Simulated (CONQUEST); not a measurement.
SiTe2:

```
CELL_PARAMETERS angstrom
3.80047 0.00000 0.00000
0.00000 6.58261 0.00000
0.00000 0.00000 7.07909
ATOMIC_POSITIONS crystal
Te 0.00000 0.33333 0.77341
Te 0.50000 0.83333 0.77341
Te 0.00000 0.66667 0.22659
Te 0.50000 0.16667 0.22659
Si 0.00000 0.00000 0.00000
Si 0.50000 0.50000 0.00000
```

The cell comes from a database or a generator and needn't be the stable form of this composition.

```yaml
Program: CONQUEST 1.3
Task: relaxation of the atoms
Functional: SOGGA
Potentials_or_basis: PseudoDojo NC PBEsol, SZ, grid cutoff 80 Ha
k_mesh: 5 × 3 × 3
Occupations: fermi-dirac, width 0.05 eV
Spin: no spin polarisation
```

At the start: volume 29.52 Å³/atom.

Problem. Where does the relaxation end?

Solution. Over 3 steps the energy falls by 151.4 meV/atom; space group P-3m1 (No. 164, to 0.05 Å).

The path:
```tsv
step	energy change (eV)	largest force (eV/Å)
1	0.0000	2.2631
2	-0.8950	0.1531
3	-0.9081	0.0419
```

Final structure:
```
CELL_PARAMETERS angstrom
3.80047 0.00000 0.00000
0.00000 6.58261 0.00000
0.00000 0.00000 7.07909
ATOMIC_POSITIONS crystal
Te 0.00000 0.33307 0.74213
Te 0.50000 0.83307 0.74213
Te 0.00000 0.66693 0.25787
Te 0.50000 0.16693 0.25786
Si 0.00000 0.00000 0.00000
Si 0.50000 0.50000 0.00000
```

Caveat: the log labels positions in bohr as Å; the potentials were made for another functional, which shifts forces and pressure; the atomic basis is small; the energies along the path lack the entropy term of the smearing; the basis of atomic orbitals isn't converged, which shifts pressures, moduli and gaps.

Cost: the SOGGA relaxation behind this took 1.7 min of wall time on one thread of Intel Xeon Platinum 8259CL (Skylake/Cascade Lake). Command: `Conquest`. The host was shared with other jobs, which can slow a run.
